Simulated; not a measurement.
**GdSe: the effect of functional**

Crystal: GdSe.

```
CELL_PARAMETERS angstrom
0.00000 2.88550 2.88550
2.88550 0.00000 2.88550
2.88550 2.88550 0.00000
ATOMIC_POSITIONS crystal
Gd 0.00000 0.00000 0.00000
Se 0.50000 0.50000 0.50000
```

Alike in all runs:

| Property | Result |
| --- | --- |
| Program | unnamed code |
| Task | band structure |
| Potentials or basis | all-electron LAPW, scalar-relativistic |
| Cutoff | 228 eV (chosen from the basis error) |
| Basis error allowed | 0.001 eV/atom |
| k mesh | 8 × 8 × 8 |
| Occupations | fermi-dirac, width 0.05 eV |
| Spin | collinear spin, ferromagnetic start |
| Starting moments | [7.0, 0.0] μB |

Task: One run gave: pressure -0.5 GPa; moment 6.75 μB. Which functional did it use?
A. r2SCAN
B. PBEsol
C. LDA

Result: B.

| functional | pressure (GPa) | moment (μB) |
| --- | --- | --- |
| PBEsol | -0.5 | 6.75 |
| LDA | -2.7 | 6.74 |
| r2SCAN | 2.3 | 7.10 |

Caveats: an open f shell can end in a state above the lowest; a cell with one magnetic atom can't hold antiferromagnetic order, which such compounds often take.

Wall times with 2 atoms in the input: LDA band structure, 30 s; PBEsol band structure, 31 s; r2SCAN band structure, 55 s. They ran on 2 threads of Intel Xeon Platinum 8259CL (Skylake/Cascade Lake). Each time covers all that its run computed. The hosts were shared with other jobs. The program was a development build.
